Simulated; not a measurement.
**SrAg5: levels along high-symmetry lines**

```xyz
6
Lattice="5.6750 0.0000 0.0000 -2.8375 4.9147 0.0000 0.0000 0.0000 4.6190" Properties=species:S:1:pos:R:3 pbc="T T T"
Sr    0.0000    0.0000    0.0000
Ag    0.0000    3.2765    0.0000
Ag    2.8375    1.6382    0.0000
Ag    2.8375    0.0000    2.3095
Ag    1.4187    2.4573    2.3095
Ag   -1.4187    2.4573    2.3095
```

Atom numbers follow the list: Sr1, Ag2, Ag3, Ag4, Ag5, Ag6.

The cell is COD entry 1509929, as deposited and not checked against the literature; nothing was relaxed.

Computed with an electronic-structure code, DFT, PBE, all-electron LAPW, scalar-relativistic.

Sampling and basis: a Γ-centred 6×6×6 k mesh, Fermi–Dirac smearing of 0.03 eV, basis error target 0.5 meV/atom, no spin polarisation.

Points in fractions of the reciprocal vectors of this cell: Γ (0, 0, 0), M (0.5, 0, 0), K (0.333, 0.333, 0), A (0, 0, 0.5), L (0.5, 0, 0.5), H (0.333, 0.333, 0.5). The path joins them by straight lines in the order Γ–M–K–Γ–A–L–H–A–L; legs that retrace an earlier one aren't tabulated. Energies are in eV from the Fermi level.

**Question.** Metal or insulator at this level of theory?

**Answer.** No gap opens: metallic or semimetallic.

**Question.** Tabulate bands 85 to 90, counted from the lowest band of the run, along the path.

**Answer.** 
| k (1/Å) | point | band 85 | band 86 | band 87 | band 88 | band 89 | band 90 |
| --- | --- | --- | --- | --- | --- | --- | --- |
| 0.00 | Γ | -0.40 | 0.43 | 0.43 | 0.60 | 1.46 | 1.46 |
| 0.16 |  | -1.23 | 0.24 | 0.69 | 0.72 | 1.49 | 1.76 |
| 0.32 |  | -2.27 | 0.01 | 0.11 | 1.03 | 2.10 | 2.28 |
| 0.48 |  | -3.05 | -0.30 | -0.12 | 1.36 | 2.30 | 2.69 |
| 0.64 | M | -3.05 | -0.44 | -0.16 | 1.52 | 2.37 | 2.85 |
| 0.73 |  | -3.05 | -1.02 | 0.42 | 1.57 | 2.35 | 2.80 |
| 0.82 |  | -3.05 | -1.68 | 1.05 | 1.73 | 2.31 | 2.67 |
| 0.92 |  | -3.05 | -2.22 | 1.54 | 1.99 | 2.24 | 2.50 |
| 1.01 | K | -3.05 | -2.44 | 1.73 | 2.31 | 2.31 | 2.31 |
| 1.19 |  | -3.04 | -1.91 | 1.47 | 1.68 | 1.94 | 2.67 |
| 1.38 |  | -2.39 | -0.96 | 1.16 | 1.19 | 1.57 | 2.56 |
| 1.56 |  | -1.37 | 0.02 | 0.76 | 1.09 | 1.14 | 2.08 |
| 1.75 | Γ | -0.40 | 0.43 | 0.43 | 0.60 | 1.46 | 1.46 |
| 1.92 |  | -0.40 | -0.34 | 0.40 | 0.40 | 1.37 | 1.37 |
| 2.09 |  | -1.86 | -0.16 | 0.34 | 0.34 | 1.18 | 1.18 |
| 2.26 |  | -2.97 | 0.11 | 0.26 | 0.26 | 1.00 | 1.00 |
| 2.43 | A | -2.97 | 0.21 | 0.21 | 0.27 | 0.93 | 0.93 |
| 2.59 |  | -3.02 | -0.12 | 0.03 | 0.31 | 0.90 | 0.97 |
| 2.75 |  | -3.04 | -0.96 | -0.43 | 0.59 | 1.01 | 1.07 |
| 2.91 |  | -2.59 | -1.72 | -1.05 | 0.94 | 1.14 | 1.15 |
| 3.07 | L | -2.15 | -2.08 | -1.54 | 1.13 | 1.17 | 1.21 |
| 3.16 |  | -2.11 | -2.10 | -1.51 | 0.66 | 0.91 | 1.80 |
| 3.25 |  | -2.22 | -1.97 | -1.45 | 0.26 | 0.45 | 2.44 |
| 3.34 |  | -2.41 | -1.78 | -1.42 | 0.02 | 0.03 | 3.05 |
| 3.43 | H | -2.65 | -1.55 | -1.55 | -0.14 | -0.03 | 3.59 |
| 3.62 |  | -2.26 | -2.02 | -1.02 | 0.14 | 0.22 | 2.60 |
| 3.80 |  | -2.94 | -1.17 | -0.49 | 0.47 | 0.49 | 1.72 |
| 3.99 |  | -3.06 | -0.23 | -0.02 | 0.33 | 0.79 | 1.10 |
| 4.17 | A | -2.97 | 0.21 | 0.21 | 0.27 | 0.93 | 0.93 |

The run behind this (6 atoms in its input) took 1.7 min of wall time on 2 threads (processor not recorded). The program was a development build.
